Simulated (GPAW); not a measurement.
The system is W.

```
CELL_PARAMETERS angstrom
-1.58234 1.58234 1.58234
1.58234 -1.58234 1.58234
1.58234 1.58234 -1.58234
ATOMIC_POSITIONS crystal
W 0.00000 0.00000 0.00000
```

| Property | Result |
| --- | --- |
| Program | GPAW 26.7.0 |
| Task | relaxation of cell and atoms |
| Functional | PBEsol |
| Dispersion | D4 |
| Potentials or basis | PAW data sets generated in the run's folder for this functional |
| Cutoff | 600 eV |
| Basis | pw |
| k mesh | 12 × 12 × 12 |
| Occupations | fermi-dirac, width 0.05 eV |
| Spin | no spin polarisation |

At the start: pressure -7.2 GPa; volume 15.85 Å³/atom.

Q: How do energy, volume and symmetry change on relaxing?

A: Over 3 steps the energy falls by 7.9 meV/atom and the volume is 15.49 Å³/atom (-2.3 %); space group Im-3m (No. 229, to 0.05 Å).

Step by step:
```csv
step,energy change (eV),largest force (eV/Å),pressure (GPa),volume (Å³)
1,0.0000,0.0000,-7.15,15.85
2,-0.0070,0.0000,2.45,15.37
3,-0.0079,0.0000,-0.05,15.49
```

Final structure:
```yaml
crystal:
  lattice:
    - [-1.57038, 1.57038, 1.57038]
    - [1.57038, -1.57038, 1.57038]
    - [1.57038, 1.57038, -1.57038]
  atoms:
    - { symbol: W, position: [0.00000, 0.00000, 0.00000] }
```

Caveat: the real-space grid changes only in steps as the cell moves; pairwise dispersion overbinds metals, which lowers pressure and volume.

Run time: the PBEsol+D4 cell relaxation behind this took 33 s (wall time) on one thread of Arm Neoverse V1. The host was shared with other jobs.
